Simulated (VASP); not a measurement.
CsCaF3:

```
Cs Ca F
1.0
     4.52053    0.00000    0.00000
     0.00000    4.52053    0.00000
     0.00000    0.00000    4.52053
Cs Ca F
1 1 3
Cartesian
  0.0000 0.0000 0.0000
  2.2603 2.2603 2.2603
  2.2603 2.2603 0.0000
  2.2603 0.0000 2.2603
  0.0000 2.2603 2.2603
```

The cell comes from a database or a generator and needn't be the stable form of this composition.

Program: VASP 6.6.1. Alike in all runs: potentials or basis VASP PAW PBE potentials, release 64 (Cs_sv, Ca_sv, F); no spin polarisation; cell as given; k mesh 6 × 6 × 6; cutoff (eV) 520.

Task: Order these runs on this cell by their band gap on the k mesh, lowest first.
A. level MS2; smearing fermi-dirac 0.05 eV
B. level revTPSS; smearing fermi-dirac 0.05 eV
C. level PBE; smearing gaussian 0.012 eV

Result: C (7.15 eV), B (7.39 eV), A (7.66 eV).

Caveats: spin-orbit coupling is left out, which moves the levels of the heavy elements.

A k mesh can miss the band edges.

Wall time of the runs with 5 atoms in the input: PBE single point, 71 s; revTPSS band structure, 8 min; MS2 band structure, 11 min. They ran on one MPI rank of Intel Xeon Platinum 8259CL (Skylake/Cascade Lake). Each time covers all that its run computed. The hosts were shared with other jobs, which can slow a run.
